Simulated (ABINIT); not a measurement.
# TaS2 (R3m) in ABINIT: convergence with k mesh

Aim: find how far k mesh must go before the results for TaS2 settle, at PBE. This setting moves, with any that are tied to it; all else stays.

All numbers are computed with ABINIT 10.8.3 (patched build); they aren't measurements. Logs are shortened: lines on timing, memory, paths and dates and some standing lists are left out, and cuts for length are marked. The log counts tension as positive stress, the text compression.

## 1. The structure

Symmetry: R3m, No. 160, trigonal system. Conventional cell: a = 3.338 Å, b = 3.338 Å, c = 18.985 Å, α = 90.00°, β = 90.00°, γ = 120.00°. Ta (site symmetry 3m) is surrounded by 6 S at 2.47 Å. S (site symmetry 3m) is surrounded by 3 Ta at 2.47 Å. Around S (site symmetry 3m) lie 3 Ta at 2.47 Å.

Measurements of this composition are mostly on another form, of space group No. 194.

## 2. With k mesh 2 × 2 × 2

File run.abi:

```
# Pseudopotentials
pp_dirpath "./"
pseudos "Ta.GGA_PBE-JTH.xml, S.GGA_PBE-JTH.xml"

# Structure
acell 6.6152904436 6.6152904436 6.6152904436 Angstrom
rprim
     0.2522660237     0.1456458567     0.9566342758
    -0.2522660237     0.1456458567     0.9566342758
     0.0000000000    -0.2912917134     0.9566342758
ntypat 2
znucl 73 16
natom 3
typat 1 2 2
xred
     0.1667489900     0.1667489900     0.1667489900
     0.4184459300     0.4184459300     0.4184459300
     0.5818050800     0.5818050800     0.5818050800

# Plane-wave basis
ecut 544.227725 eV
pawecutdg 40.0
pawxcdev 0

# k points
kptopt 1
ngkpt 2 2 2
nshiftk 1
shiftk 0.0 0.0 0.0

# Exchange and correlation
ixc 11

# Bands and occupations
nband 17
occopt 4
tsmear 0.1 eV

# SCF cycle
nstep 100
tolvrs 1.0e-9

# Output
iomode 3
prtwf 0
prtden 0
prteig 0
prtebands 0
enunit 2
```

Potentials or basis: JTH PAW PBE v2.0.

Started as:

```console
abinit run.abi > log 2>&1
```

run.abo:

```text
.Version 10.8.3 of ABINIT
 Symmetries : space group R3 m (#160); Bravais hR (rhombohedral)
================================================================================
 Values of the parameters that define the memory need of the present run
     intxc =       0    ionmov =       0      iscf =      17    lmnmax =      18
     lnmax =       6     mgfft =      54  mpssoang =       3    mqgrid =    3001
     natom =       3  nloc_mem =       2    nspden =       1   nspinor =       1
    nsppol =       1      nsym =       6    n1xccc =       1    ntypat =       2
    occopt =       4   xclevel =       2
       mpw =         888          nfft =      157464          nkpt =           4
 PAW method is used; the additional fine FFT grid is defined by:
   mgfftf=        72    nfftf =    373248
================================================================================
================================================================================

--------------------------------------------------------------------------------
------------- Echo of variables that govern the present computation ------------
--------------------------------------------------------------------------------
 -outvars: echo values of preprocessed input variables --------
            acell      1.2501087182E+01  1.2501087182E+01  1.2501087182E+01 Bohr
              amu      1.80947900E+02  3.20660000E+01
             ecut      2.00000000E+01 Hartree
           enunit           2
              ixc          11
         kptrlatt        2    0    0      0    2    0      0    0    2
          kptrlen      1.26143982E+01
            natom           3
            nband          17
            ngfft          54      54      54
          ngfftdg          72      72      72
             nkpt           4
            nstep         100
             nsym           6
           ntypat           2
           occopt           4
        pawecutdg      4.00000000E+01 Hartree
[... 210 lines left out ...]
local_psp           : -4.38000011742070E+01
PAW spherical_terms : -1.20450968888811E+01
internal            : -7.97033698319092E+01
'-kT*entropy'       : -3.40191887897877E-04
total_energy        : -7.97037100237971E+01
total_energy_eV     : -2.16884843869521E+03
...

--- !EnergyTermsDC
iteration_state     : {dtset: 1, }
comment             : '"Double-counting" decomposition of free energy'
band_energy         : -1.26883780532172E+01
Ewald energy        : -5.17892256994114E+01
psp_core            :  5.05939003670701E+00
xc_dc               : -2.73992608433540E+01
PAW spherical_terms :  7.11410522049322E+00
internal            : -7.97033693387824E+01
'-kT*entropy'       : -3.40191887897877E-04
total_energy_dc     : -7.97037095306703E+01
total_energy_dc_eV  : -2.16884842527655E+03
...

--- !EnergyTermsWithPAWCore
iteration_state     : {dtset: 1, }
comment             : 'Components of total free energy, including PAW core contributions'
Total energy        : -1.64033945200806E+04
Total energy DC     : -1.64033945195875E+04
Total energy (eV)   : -4.46359104031121E+05
Total energy DC (eV): -4.46359104017703E+05
...

 Cartesian components of stress tensor (hartree/bohr^3)
  sigma(1 1)= -1.73193101E-04  sigma(3 2)=  0.00000000E+00
  sigma(2 2)= -1.73193103E-04  sigma(3 1)=  0.00000000E+00
  sigma(3 3)=  1.08094924E-05  sigma(2 1)=  0.00000000E+00

-Cartesian components of stress tensor (GPa)         [Pressure=  3.2910E+00 GPa]
- sigma(1 1)= -5.09551695E+00  sigma(3 2)=  0.00000000E+00
- sigma(2 2)= -5.09551700E+00  sigma(3 1)=  0.00000000E+00
- sigma(3 3)=  3.18026247E-01  sigma(2 1)=  0.00000000E+00

== END DATASET(S) ==============================================================
================================================================================

 -outvars: echo values of variables after computation  --------
            acell      1.2501087182E+01  1.2501087182E+01  1.2501087182E+01 Bohr
           etotal     -7.9703709531E+01
            fcart     -9.8752920109E-19  9.9210402914E-19 -1.3330273789E-03
                      -9.2475853084E-19 -2.8802480601E-19  5.9773838959E-03
                       1.9122877319E-18 -7.0407922313E-19 -4.6443565170E-03
            rprim      2.5226602370E-01  1.4564585670E-01  9.5663427580E-01
                      -2.5226602370E-01  1.4564585670E-01  9.5663427580E-01
                       0.0000000000E+00 -2.9129171340E-01  9.5663427580E-01
           strten     -1.7319310099E-04 -1.7319310255E-04  1.0809492425E-05
                       0.0000000000E+00  0.0000000000E+00  0.0000000000E+00
           xangst      2.3609353868E-17 -1.2989732925E-17  3.1657697197E+00
                      -1.4069704307E-16 -1.6630708925E-17  7.9442967211E+00
                       2.2735011999E-17  3.1342417790E-16  1.1045709512E+01
             xred      1.6674899000E-01  1.6674899000E-01  1.6674899000E-01
                       4.1844593000E-01  4.1844593000E-01  4.1844593000E-01
                       5.8180508000E-01  5.8180508000E-01  5.8180508000E-01
 Calculation completed.
```

It took 11 s on 1 thread of AMD EPYC 9R45 (Zen 5), shared host; peak memory 0.22 GiB.

Results:

| Property | Result |
| --- | --- |
| Free energy | -2168.8484 eV |
| Pressure | 3.3 GPa |
| Largest force | 0.307 eV/Å |
| Band gap on the k mesh | none (metal or under the smearing width) |
| Valence electrons inside the program's atomic spheres | Ta 10.56; S 3.63 |

## 3. With k mesh 3 × 3 × 3

run.abi, as its differences from that of step 2:

```diff
@@ -26,3 +26,3 @@
 kptopt 1
-ngkpt 2 2 2
+ngkpt 3 3 3
 nshiftk 1
```

Potentials or basis: JTH PAW PBE v2.0.

Started as:

```console
abinit run.abi > log 2>&1
```

Run time: 17 s. Hardware: 1 thread of AMD EPYC 9R45 (Zen 5), shared host; peak memory 0.23 GiB.

The run converged. Its results:

* Free energy: -2169.6997 eV
* Pressure: 1.3 GPa
* Largest force: 0.061 eV/Å
* Band gap on the k mesh: none (metal or under the smearing width)
* Valence electrons inside the program's atomic spheres: Ta 10.56; S 3.61

## 4. With k mesh 4 × 4 × 4

run.abi, as its differences from that of step 3:

```diff
@@ -26,3 +26,3 @@
 kptopt 1
-ngkpt 3 3 3
+ngkpt 4 4 4
 nshiftk 1
```

Started as:

```console
abinit run.abi > log 2>&1
```

Run time: 29 s. Hardware: 1 thread of AMD EPYC 9R45 (Zen 5), shared host; peak memory 0.23 GiB.

It converged, with:

```
Free energy                                           : -2169.5798 eV
Pressure                                              : 1.7 GPa
Largest force                                         : 0.342 eV/Å
Band gap on the k mesh                                : none (metal or under the smearing width)
Valence electrons inside the program's atomic spheres : Ta 10.55; S 3.61
```

## 5. With k mesh 5 × 5 × 5

run.abi, as its differences from that of step 4:

```diff
@@ -26,3 +26,3 @@
 kptopt 1
-ngkpt 4 4 4
+ngkpt 5 5 5
 nshiftk 1
```

Started as:

```console
abinit run.abi > log 2>&1
```

It took 44 s on 1 thread of AMD EPYC 9R45 (Zen 5), shared host; peak memory 0.24 GiB.

Results (log left out):

| Item | Value |
| --- | --- |
| Free energy | -2169.7217 eV |
| Pressure | 1.1 GPa |
| Largest force | 0.116 eV/Å |
| Band gap on the k mesh | none (metal or under the smearing width) |
| Valence electrons inside the program's atomic spheres | Ta 10.55; S 3.61 |

## 6. With k mesh 7 × 7 × 7

run.abi, as its differences from that of step 5:

```diff
@@ -26,3 +26,3 @@
 kptopt 1
-ngkpt 5 5 5
+ngkpt 7 7 7
 nshiftk 1
```

Potentials or basis: JTH PAW PBE v2.0.

Started as:

```console
abinit run.abi > log 2>&1
```

Wall time 95 s (1 thread of AMD EPYC 9R45 (Zen 5), shared host); peak memory 0.26 GiB.

It converged, with:

```yaml
Free_energy: -2169.6929 eV
Pressure: 1.2 GPa
Largest_force: 0.194 eV/Å
Band_gap_on_the_k_mesh: none (metal or under the smearing width)
Valence_electrons_inside_the_program's_atomic_spheres: Ta 10.55; S 3.61
```

## 7. With k mesh 8 × 8 × 8

run.abi, as its differences from that of step 6:

```diff
@@ -26,3 +26,3 @@
 kptopt 1
-ngkpt 7 7 7
+ngkpt 8 8 8
 nshiftk 1
```

Started as:

```console
abinit run.abi > log 2>&1
```

Run time: 2.2 min. Hardware: 1 thread of AMD EPYC 9R45 (Zen 5), shared host; peak memory 0.28 GiB.

It converged, with:

```
Free energy                                           : -2169.6790 eV
Pressure                                              : 1.3 GPa
Largest force                                         : 0.172 eV/Å
Band gap on the k mesh                                : none (metal or under the smearing width)
Valence electrons inside the program's atomic spheres : Ta 10.54; S 3.61
```

## 8. With k mesh 9 × 9 × 9

run.abi, as its differences from that of step 7:

```diff
@@ -26,3 +26,3 @@
 kptopt 1
-ngkpt 8 8 8
+ngkpt 9 9 9
 nshiftk 1
```

Started as:

```console
abinit run.abi > log 2>&1
```

Wall time 2.9 min (1 thread of AMD EPYC 9R45 (Zen 5), shared host); peak memory 0.3 GiB.

The run converged. Its results:

```
Free energy                                           : -2169.6889 eV
Pressure                                              : 1.2 GPa
Largest force                                         : 0.188 eV/Å
Band gap on the k mesh                                : none (metal or under the smearing width)
Valence electrons inside the program's atomic spheres : Ta 10.55; S 3.61
```

## 9. With k mesh 11 × 11 × 11

run.abi, as its differences from that of step 8:

```diff
@@ -26,3 +26,3 @@
 kptopt 1
-ngkpt 9 9 9
+ngkpt 11 11 11
 nshiftk 1
```

Potentials or basis: JTH PAW PBE v2.0.

Started as:

```console
abinit run.abi > log 2>&1
```

Wall time 5.2 min (1 thread of AMD EPYC 9R45 (Zen 5), shared host); peak memory 0.36 GiB.

It converged, with:

```yaml
Free_energy: -2169.6891 eV
Pressure: 1.3 GPa
Largest_force: 0.186 eV/Å
Band_gap_on_the_k_mesh: none (metal or under the smearing width)
Valence_electrons_inside_the_program's_atomic_spheres: Ta 10.55; S 3.61
```

## 10. With k mesh 14 × 14 × 14

run.abi, as its differences from that of step 9:

```diff
@@ -26,3 +26,3 @@
 kptopt 1
-ngkpt 11 11 11
+ngkpt 14 14 14
 nshiftk 1
```

Started as:

```console
abinit run.abi > log 2>&1
```

Run time: 9.1 min. Hardware: 1 thread of AMD EPYC 9R45 (Zen 5), shared host; peak memory 0.49 GiB.

The run converged. Its results:

* Free energy: -2169.6883 eV
* Pressure: 1.3 GPa
* Largest force: 0.189 eV/Å
* Band gap on the k mesh: none (metal or under the smearing width)
* Valence electrons inside the program's atomic spheres: Ta 10.55; S 3.61

## 11. The series at a glance

| k mesh | energy less the tightest run (meV/atom) | pressure (GPa) | largest force (eV/Å) | SCF cycles | CPU time (s) | peak memory (GiB) |
| --- | --- | --- | --- | --- | --- | --- |
| 2 × 2 × 2 | 279.95 | 3.29 | 0.307 | 16 | 11 | 0.22 |
| 3 × 3 × 3 | -3.80 | 1.31 | 0.061 | 15 | 17 | 0.23 |
| 4 × 4 × 4 | 36.16 | 1.75 | 0.342 | 15 | 29 | 0.23 |
| 5 × 5 × 5 | -11.13 | 1.13 | 0.116 | 15 | 44 | 0.24 |
| 7 × 7 × 7 | -1.55 | 1.19 | 0.194 | 15 | 95 | 0.26 |
| 8 × 8 × 8 | 3.11 | 1.32 | 0.172 | 15 | 130 | 0.28 |
| 9 × 9 × 9 | -0.22 | 1.24 | 0.188 | 15 | 180 | 0.3 |
| 11 × 11 × 11 | -0.28 | 1.26 | 0.186 | 16 | 310 | 0.36 |
| 14 × 14 × 14 | 0.00 | 1.27 | 0.189 | 15 | 550 | 0.49 |

Against the tightest run, the energy stays within 1 meV/atom from 9 × 9 × 9 on; the pressure stays within 0.1 GPa from 7 × 7 × 7 on; the largest force stays within 0.005 eV/Å from 9 × 9 × 9 on. Meshes of other sizes hit other points, so gaps and Fermi surfaces needn't settle smoothly. The tightest run that finished is the yardstick and may itself not be fully converged.
